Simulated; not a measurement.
## Ca2NF: consecutive steps of a trajectory

All numbers below come from DFT PBE, scalar-relativistic, plane waves, PAW. Settings: plane waves to 420 eV, k-mesh 2×2×2 (shifted by 0.5, 0.5, 0.5 steps), Fermi–Dirac smearing 0.22 eV. The mesh is coarse. No spin polarisation.

16 atoms, starting at 1.10 times the perfect crystal's volume (space group I4_1/amd, the cell as given, not relaxed at this level); Langevin thermostat at 2600 K (friction 0.02 fs⁻¹), fixed cell; 127 steps of 2 fs. The run is short and not equilibrated.

Positions in Å, velocities in 0.01 Å/fs, forces in eV/Å; dE is the potential energy from the first frame shown.

```xyz
16
Lattice="2.5388 -2.5388 5.3693 2.5388 -2.5388 -5.3693 5.0777 5.0777 0.0000" Properties=species:S:1:pos:R:3:v100:R:3:forces:R:3 pbc="T T T" time_fs=84.00 dE_eV=0.0000 T_K=1992
Ca    2.9743   -2.3990   -2.5288    0.0034    0.6989   -0.4718   -0.5320   -0.2981    0.7168
Ca    5.2209   -0.1195    2.6456    0.0983    0.0110   -0.1866    0.0934    0.4959    2.3123
Ca    2.6804    0.1153    0.1294   -0.0690   -0.0527   -1.0897   -0.2333   -1.4967    0.2871
Ca    7.9647    0.0670    0.3481    0.6881    0.6980    0.6456   -0.0746   -0.3238   -0.8315
Ca    2.6083   -2.4742    2.2695    0.0368   -0.6204    0.3330   -0.6842   -0.2951   -0.3685
Ca    5.2992    0.0378   -3.0671    0.1950   -0.5532    1.0724    1.2233   -0.1661   -0.9676
Ca    5.4599   -2.5008   -0.4601    0.7615    0.4199   -0.5818   -0.6779   -0.0117    0.2172
Ca    5.2198    2.1596   -0.5390    0.1898    0.8432   -0.5600    0.0828    0.8975    0.0579
N     2.7048   -2.5212   -0.1923   -0.2871    0.5251   -0.1389   -0.2294   -0.5244    0.7917
N     2.6406    2.3534   -0.1559   -1.0360   -3.3509    0.8614    0.5163    0.6498    0.8583
N     2.6994   -0.1766    2.5169    0.3667   -0.3171   -0.9299    0.4427    0.4039    0.6498
N     4.9402    2.3615   -2.7732   -1.4711    0.8862   -1.0865    1.9324    0.6857   -0.0300
F     3.4092    0.0963   -2.1578    1.2774    0.8503   -1.1159   -1.4898   -0.8050    0.1335
F     5.3722    2.3639    3.0971   -2.3958   -0.0217    0.3347   -0.2013    0.2495   -0.4819
F     0.1530    0.0504    0.5945   -0.8224    0.0617   -0.3962   -0.0766    0.2374   -0.7845
F     5.2979   -0.3279    0.5931   -0.1549    1.4016   -0.2444   -0.0920    0.3011   -2.5606
16
Lattice="2.5388 -2.5388 5.3693 2.5388 -2.5388 -5.3693 5.0777 5.0777 0.0000" Properties=species:S:1:pos:R:3:v100:R:3:forces:R:3 pbc="T T T" time_fs=86.00 dE_eV=0.1619 T_K=1842
Ca    2.9711   -2.3868   -2.5334   -0.3215    0.5215    0.0023   -0.3647   -0.3470    0.6682
Ca    5.2244   -0.1200    2.6441    0.2461   -0.0575    0.0405   -0.0803    0.4279    2.1579
Ca    2.6792    0.1098    0.1104   -0.0520   -0.5035   -0.7979   -0.1743   -1.8126    0.4403
Ca    7.9793    0.0780    0.3645    0.7685    0.4025    0.9907   -0.1927   -0.2860   -1.0059
Ca    2.6059   -2.4883    2.2748   -0.2756   -0.7832    0.1927   -0.7174   -0.1304   -0.4183
Ca    5.3037    0.0252   -3.0461    0.2680   -0.7132    1.0121    1.4741   -0.1967   -1.2274
Ca    5.4716   -2.4927   -0.4738    0.4000    0.3859   -0.7861   -0.7505   -0.0277    0.2756
Ca    5.2259    2.1745   -0.5506    0.4231    0.6434   -0.5992    0.0457    0.7917    0.1098
N     2.7012   -2.5137   -0.1992   -0.0684    0.2243   -0.5473   -0.2715   -0.5774    0.7504
N     2.6165    2.2830   -0.1403   -1.3619   -3.6452    0.6924    0.6794    1.2544    0.7280
N     2.7076   -0.1851    2.5026    0.4428   -0.5382   -0.4921    0.3110    0.3920    0.7747
N     4.9197    2.3772   -2.7970   -0.5670    0.6846   -1.2820    2.1148    0.7027    0.2109
F     3.4322    0.1099   -2.1784    1.0079    0.5087   -0.9428   -1.7588   -0.8613    0.2729
F     5.3296    2.3624    3.1028   -1.8570   -0.1333    0.2386   -0.1719    0.2148   -0.4626
F     0.1402    0.0576    0.5876   -0.4627    0.6554   -0.2920   -0.0685    0.1754   -0.7449
F     5.2929   -0.3000    0.5818   -0.3445    1.3859   -0.8833   -0.0745    0.2799   -2.5294
16
Lattice="2.5388 -2.5388 5.3693 2.5388 -2.5388 -5.3693 5.0777 5.0777 0.0000" Properties=species:S:1:pos:R:3:v100:R:3:forces:R:3 pbc="T T T" time_fs=88.00 dE_eV=0.3377 T_K=1817
Ca    2.9632   -2.3788   -2.5312   -0.4681    0.2768    0.2176   -0.1778   -0.3809    0.5540
Ca    5.2322   -0.1202    2.6463    0.5280    0.0297    0.1670   -0.2691    0.3263    1.8511
Ca    2.6789    0.1049    0.0965    0.0252    0.0084   -0.5921   -0.1154   -2.2813    0.5789
Ca    7.9962    0.0837    0.3829    0.9201    0.1719    0.8427   -0.2958   -0.2326   -1.2563
Ca    2.5981   -2.5081    2.2796   -0.5073   -1.1959    0.2899   -0.7120    0.0736   -0.4666
Ca    5.3118    0.0118   -3.0245    0.5408   -0.6240    1.1494    1.6570   -0.2552   -1.4636
Ca    5.4786   -2.4866   -0.4917    0.3067    0.2229   -1.0035   -0.7870   -0.0568    0.3626
Ca    5.2314    2.1861   -0.5646    0.1240    0.5101   -0.8019    0.0282    0.6795    0.1847
N     2.6987   -2.5112   -0.2099   -0.1853    0.0237   -0.5306   -0.3261   -0.6308    0.7447
N     2.5939    2.2127   -0.1288   -0.8854   -3.3370    0.4496    0.8190    2.0097    0.5977
N     2.7200   -0.1931    2.4903    0.7862   -0.2649   -0.7264    0.1682    0.3720    0.8883
N     4.9085    2.3952   -2.8236   -0.5467    1.1123   -1.3562    2.2310    0.6991    0.5073
F     3.4506    0.1238   -2.1967    0.8249    0.8848   -0.8764   -1.9664   -0.8926    0.3788
F     5.2956    2.3623    3.1039   -1.5448    0.1201   -0.1315   -0.1472    0.1744   -0.4464
F     0.1317    0.0656    0.5820   -0.3858    0.1438   -0.2662   -0.0541    0.1123   -0.6942
F     5.2872   -0.2776    0.5581   -0.2250    0.8517   -1.4728   -0.0527    0.2833   -2.3208
16
Lattice="2.5388 -2.5388 5.3693 2.5388 -2.5388 -5.3693 5.0777 5.0777 0.0000" Properties=species:S:1:pos:R:3:v100:R:3:forces:R:3 pbc="T T T" time_fs=90.00 dE_eV=0.5706 T_K=1917
Ca    2.9546   -2.3726   -2.5259   -0.3882    0.3412    0.3079   -0.0148   -0.3927    0.4109
Ca    5.2368   -0.1179    2.6530   -0.0735    0.2015    0.4942   -0.4078    0.2090    1.4392
Ca    2.6773    0.1043    0.0878   -0.1901   -0.0852   -0.2735   -0.0314   -2.9443    0.6856
Ca    8.0144    0.0845    0.3995    0.8987   -0.0864    0.8136   -0.4068   -0.1658   -1.5541
Ca    2.5845   -2.5327    2.2865   -0.8558   -1.2562    0.3916   -0.6742    0.3113   -0.5369
Ca    5.3188    0.0002   -3.0032    0.1614   -0.5438    0.9779    1.7979   -0.3322   -1.6606
Ca    5.4834   -2.4823   -0.5115    0.1699    0.2083   -0.9723   -0.8330   -0.0648    0.4704
Ca    5.2338    2.1981   -0.5820    0.1164    0.6913   -0.9307    0.0427    0.5581    0.2823
N     2.6991   -2.5089   -0.2243    0.2153    0.1945   -0.9037   -0.3903   -0.6915    0.7715
N     2.5704    2.1477   -0.1166   -1.4635   -3.0943    0.7545    0.9298    2.9202    0.4423
N     2.7368   -0.1935    2.4754    0.8856    0.2222   -0.7592    0.0168    0.3109    1.0231
N     4.9043    2.4146   -2.8519    0.1267    0.8360   -1.4512    2.2414    0.7112    0.8542
F     3.4643    0.1441   -2.2127    0.5298    1.1412   -0.7196   -2.1334   -0.9099    0.4642
F     5.2609    2.3642    3.1040   -1.9190    0.0661    0.1482   -0.1038    0.1315   -0.4339
F     0.1222    0.0697    0.5770   -0.5613    0.2648   -0.2278   -0.0094    0.0508   -0.6420
F     5.2821   -0.2608    0.5266   -0.2862    0.8278   -1.6613   -0.0238    0.2981   -2.0160
16
Lattice="2.5388 -2.5388 5.3693 2.5388 -2.5388 -5.3693 5.0777 5.0777 0.0000" Properties=species:S:1:pos:R:3:v100:R:3:forces:R:3 pbc="T T T" time_fs=92.00 dE_eV=0.8380 T_K=1695
Ca    2.9482   -2.3644   -2.5169   -0.2447    0.4819    0.5873    0.0812   -0.4111    0.2033
Ca    5.2369   -0.1145    2.6611    0.0820    0.1360    0.3056   -0.4473    0.1067    1.0605
Ca    2.6762    0.1005    0.0798    0.0853   -0.3135   -0.5239    0.0530   -3.5882    0.7684
Ca    8.0295    0.0854    0.4155    0.6081    0.1768    0.7769   -0.4760   -0.1189   -1.9175
Ca    2.5736   -2.5555    2.2910   -0.2288   -1.0199    0.0626   -0.6397    0.5293   -0.5886
Ca    5.3238   -0.0132   -2.9834    0.3452   -0.7976    0.9985    1.8621   -0.3911   -1.8068
Ca    5.4864   -2.4768   -0.5282    0.1298    0.3421   -0.6952   -0.9152   -0.0837    0.5673
Ca    5.2347    2.2122   -0.5981   -0.0241    0.7116   -0.6759    0.0866    0.4361    0.3619
N     2.7002   -2.5111   -0.2422   -0.1032   -0.4112   -0.8829   -0.4616   -0.7098    0.8558
N     2.5371    2.0926   -0.0993   -1.8574   -2.3604    0.9633    1.0603    3.7897    0.2804
N     2.7469   -0.1923    2.4596    0.1210   -0.1057   -0.8073   -0.0555    0.2446    1.1513
N     4.9113    2.4287   -2.8805    0.5702    0.5710   -1.3793    2.0717    0.7372    1.2865
F     3.4685    0.1691   -2.2290   -0.1111    1.3539   -0.9046   -2.2290   -0.9183    0.5180
F     5.2213    2.3637    3.1067   -2.0387   -0.1193    0.1201   -0.0433    0.0762   -0.4285
F     0.1124    0.0785    0.5716   -0.4182    0.6105   -0.3121    0.0496   -0.0149   -0.5878
F     5.2750   -0.2432    0.4932   -0.4275    0.9334   -1.6647    0.0029    0.3163   -1.7242
16
Lattice="2.5388 -2.5388 5.3693 2.5388 -2.5388 -5.3693 5.0777 5.0777 0.0000" Properties=species:S:1:pos:R:3:v100:R:3:forces:R:3 pbc="T T T" time_fs=94.00 dE_eV=1.0597 T_K=1552
Ca    2.9410   -2.3550   -2.5050   -0.4725    0.4559    0.5962    0.1460   -0.4394   -0.0238
Ca    5.2421   -0.1089    2.6661    0.4379    0.4151    0.1905   -0.5061    0.0174    0.7752
Ca    2.6778    0.0940    0.0693    0.0778   -0.3498   -0.5261    0.1130   -4.0168    0.8404
Ca    8.0422    0.0891    0.4282    0.6562    0.1881    0.4823   -0.5000   -0.1040   -2.2780
Ca    2.5666   -2.5741    2.2921   -0.4751   -0.8310    0.0423   -0.6037    0.7219   -0.6090
Ca    5.3343   -0.0282   -2.9661    0.6987   -0.6981    0.7271    1.7319   -0.4202   -1.8797
Ca    5.4875   -2.4683   -0.5408   -0.0288    0.5072   -0.5710   -1.0109   -0.1212    0.6393
Ca    5.2326    2.2233   -0.6099   -0.1912    0.4004   -0.5031    0.1634    0.3430    0.4268
N     2.6968   -2.5201   -0.2513   -0.2462   -0.4886   -0.0227   -0.5141   -0.6741    0.9108
N     2.4955    2.0532   -0.0757   -2.2905   -1.5328    1.3894    1.2330    4.3954    0.1651
N     2.7503   -0.1914    2.4492    0.2145    0.1973   -0.2344   -0.0620    0.2059    1.2197
N     4.9263    2.4394   -2.9041    0.9113    0.4986   -0.9541    1.8477    0.7633    1.7268
F     3.4636    0.1988   -2.2477   -0.3746    1.6188   -0.9672   -2.1698   -0.9427    0.5253
F     5.1811    2.3647    3.1095   -1.9843    0.2236    0.1560    0.0264    0.0148   -0.4229
F     0.1067    0.0874    0.5638   -0.1509    0.2720   -0.4565    0.0939   -0.0803   -0.5242
F     5.2701   -0.2240    0.4601   -0.0560    0.9939   -1.6342    0.0111    0.3370   -1.4918
16
Lattice="2.5388 -2.5388 5.3693 2.5388 -2.5388 -5.3693 5.0777 5.0777 0.0000" Properties=species:S:1:pos:R:3:v100:R:3:forces:R:3 pbc="T T T" time_fs=96.00 dE_eV=1.1673 T_K=1876
Ca    2.9298   -2.3427   -2.4944   -0.6510    0.7789    0.4635    0.2125   -0.4553   -0.1920
Ca    5.2496   -0.0985    2.6714    0.3146    0.6269    0.3349   -0.5562   -0.0877    0.5222
Ca    2.6785    0.0841    0.0560   -0.0077   -0.6433   -0.8077    0.1555   -4.1171    0.9007
Ca    8.0556    0.0926    0.4403    0.6848    0.1624    0.7167   -0.5297   -0.0963   -2.5939
Ca    2.5572   -2.5901    2.2955   -0.4556   -0.7726    0.2958   -0.5517    0.8955   -0.6280
Ca    5.3535   -0.0429   -2.9543    1.2130   -0.7718    0.4534    1.3703   -0.4227   -1.8715
Ca    5.4847   -2.4585   -0.5529   -0.2523    0.4660   -0.6327   -1.1093   -0.1442    0.7053
Ca    5.2287    2.2335   -0.6186   -0.1917    0.6138   -0.3633    0.2668    0.2580    0.5057
N     2.6853   -2.5303   -0.2504   -0.9027   -0.5243    0.1156   -0.5328   -0.6224    0.8952
N     2.4493    2.0295   -0.0475   -2.3181   -0.8209    1.4281    1.4433    4.6353    0.1202
N     2.7521   -0.1894    2.4431   -0.0281   -0.0004   -0.3773   -0.0504    0.1908    1.2336
N     4.9499    2.4601   -2.9159    1.4280    1.5687   -0.1960    1.5830    0.7532    2.0732
F     3.4540    0.2263   -2.2634   -0.5744    1.1340   -0.6079   -1.9292   -0.9589    0.4788
F     5.1400    2.3630    3.1168   -2.1134   -0.3997    0.5747    0.1133   -0.0361   -0.4168
F     0.1078    0.0931    0.5547    0.2663    0.3002   -0.4570    0.1053   -0.1477   -0.4664
F     5.2696   -0.2056    0.4247    0.0057    0.8439   -1.8987    0.0092    0.3555   -1.2662
```

**Question.** What is the next frame? The thermostat's random kicks make it one of many possible.

**Answer.**
```xyz
16
Lattice="2.5388 -2.5388 5.3693 2.5388 -2.5388 -5.3693 5.0777 5.0777 0.0000" Properties=species:S:1:pos:R:3:v100:R:3:forces:R:3 pbc="T T T" time_fs=98.00 dE_eV=1.1757 T_K=1602
Ca    2.9143   -2.3299   -2.4856   -0.8961    0.4991    0.4151    0.2910   -0.4590   -0.3300
Ca    5.2584   -0.0857    2.6778    0.5634    0.6528    0.2998   -0.5752   -0.2093    0.2887
Ca    2.6789    0.0698    0.0395    0.0463   -0.7734   -0.8391    0.1609   -3.8594    0.9676
Ca    8.0707    0.0939    0.4521    0.8207   -0.0292    0.4567   -0.5654   -0.0927   -2.8995
Ca    2.5492   -2.6044    2.3043   -0.3438   -0.6502    0.5883   -0.5020    1.0496   -0.6652
Ca    5.3780   -0.0585   -2.9479    1.2305   -0.7899    0.1841    0.8765   -0.4011   -1.8125
Ca    5.4804   -2.4510   -0.5656   -0.1827    0.2900   -0.6348   -1.2156   -0.1452    0.7674
Ca    5.2253    2.2450   -0.6246   -0.1469    0.5371   -0.2372    0.3824    0.1689    0.5850
N     2.6719   -2.5414   -0.2508   -0.4355   -0.5855   -0.1597   -0.5423   -0.5593    0.8939
N     2.4059    2.0208   -0.0157   -2.0023   -0.0643    1.7560    1.6928    4.4718    0.1145
N     2.7494   -0.1901    2.4394   -0.2394   -0.0712    0.0055    0.0173    0.1926    1.2041
N     4.9818    2.4889   -2.9214    1.7408    1.3074   -0.3352    1.2655    0.6926    2.3874
F     3.4393    0.2417   -2.2751   -0.8793    0.4057   -0.5661   -1.5909   -0.9312    0.3973
F     5.1081    2.3556    3.1281   -1.0726   -0.3415    0.5629    0.2078   -0.0810   -0.4144
F     0.1142    0.0958    0.5485    0.3751   -0.0355   -0.1608    0.0970   -0.2133   -0.4410
F     5.2710   -0.1931    0.3858    0.1301    0.4079   -1.9774    0.0001    0.3757   -1.0434
```

Wall-clock times with 16 atoms in the input: PBE single point, 0.92 s; PBE dynamics run, 2 min. They ran on 4 threads (processor not recorded). Launch command: `dft run input.yaml --threads 4 --pin off --max-ram 5120MiB --backend cpu --events-out ev --progress --plain --runs-dir out`. This isn't a like-for-like benchmark. The program was a development build.
